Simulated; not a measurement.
The system is NiI2.

```
CELL_PARAMETERS angstrom
1.94600 1.12352 6.54467
-1.94600 1.12352 6.54467
0.00000 -2.24705 6.54467
ATOMIC_POSITIONS crystal
I 0.75000 0.75000 0.75000
I 0.25000 0.25000 0.25000
Ni 0.00000 0.00000 0.00000
```

Base run:

| Quantity | Value |
| --- | --- |
| Program | unnamed code |
| Functional | PBEsol |
| Potentials or basis | all-electron LAPW, scalar-relativistic |
| Cutoff | 224 eV |
| Density cutoff | 895 eV |
| Basis error allowed | 0.002 eV/atom |
| k mesh | 8 × 8 × 8 |
| Occupations | fermi-dirac, width 0.05 eV |
| Spin | collinear spin, ferromagnetic start |
| Starting moments | [0.0, 0.0, 1.0] μB |

Its results: pressure -3.4 GPa; net moment 1.92 μB per cell; site moments I +0.26; Ni +1.24 μB; largest force 1.023 eV/Å.

Task: The run is repeated on the same cell with these changes: functional from PBEsol to LDA. What comes out?

Result: Pressure -5.6 GPa; net moment 1.75 μB per cell; site moments I +0.24; Ni +1.13 μB; largest force 1.176 eV/Å.

LDA binds more tightly than PBEsol, so the same cell stands under less pressure.

Caveats: forces of over 1 eV/Å show positions far from the minimum, so gaps and moduli don't describe the material at rest.

Not every run made on this cell is shown here.

Wall-clock times with 3 atoms in the input: LDA band structure, 33 s; PBEsol band structure, 34 s. They ran on 4 threads of Arm Neoverse V1. Launch command: `dft run input.yaml --threads 4 --pin off --max-ram 12288MiB --backend cpu --events-out ev --progress --plain --runs-dir out`. This isn't a like-for-like benchmark. The hosts were shared, and the program was a development build.
